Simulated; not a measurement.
# EuAgAs: Ag on an As site + As on an Ag site

All numbers are calculated (PBE, collinear spin, no spin-orbit coupling; PAW set soft_2, 420 eV, k-mesh 3×3×3), not measured.

The relaxed host crystal (no gap at this level of theory):

```
Eu Ag As
1.0
     4.54633    0.00000    0.00000
    -2.27316    3.93724    0.00000
     0.00000    0.00000    8.01600
Eu Ag As
2 2 2
Direct
  0.00000 0.00000 0.00000
  0.00000 0.00000 0.50000
  0.33333 0.66667 0.75000
  0.66667 0.33333 0.25000
  0.33333 0.66667 0.25000
  0.66667 0.33333 0.75000
```

Supercell of 18 atoms, rows of the matrix [[-1,-2,0],[2,1,0],[0,0,1]] times the cell vectors; Ag on an As site at (0.333, 0.667, 0.250); As on an Ag site at (-0.667, -0.333, 0.750) in fractions of the cell above. Atoms are relaxed at the host's cell, from a start shaken by 0.03 Å near the defect.

Distances from the Ag atom (Å), by shell of the perfect crystal:

| shell | perfect crystal | relaxed, charge 0 |
| --- | --- | --- |
| 3 Ag | 2.62 | 2.66 |
| 6 Eu | 3.30 | 3.42 (3.40 to 3.44) |

```csv
charge,moment of the cell (μB),gap of the cell on the mesh (eV)
0,41.12,0.00
```

At charge 0 the unpaired electrons sit on atoms with moments (μB): 6 Eu of 6.70 to 6.74.

No formation energy is given, since most atoms moved, so the host may distort by itself.

Caveats: 4f shell without a U, which puts 4f levels too near the Fermi level; open f or d shells may hold a state above the lowest; most atoms moved far, the host may distort by itself; small supercell, so energies and levels can be off by tenths of an eV; one random start near the defect, so other minima are possible.

Wall time of the runs, where recorded: PBE single point (18 atoms), 27 s; PBE cell relaxation (6 atoms), 34 s; PBE relaxation (18 atoms), 21 min. They ran on 8 threads of Arm Neoverse V2. Launch command: `dft run input.yaml --threads 8 --pin off --max-ram 14336MiB --backend cpu --events-out ev --progress --plain --runs-dir out`. The times give a sense of scale, and aren't a controlled comparison. The machines were shared, and the program was a development build.
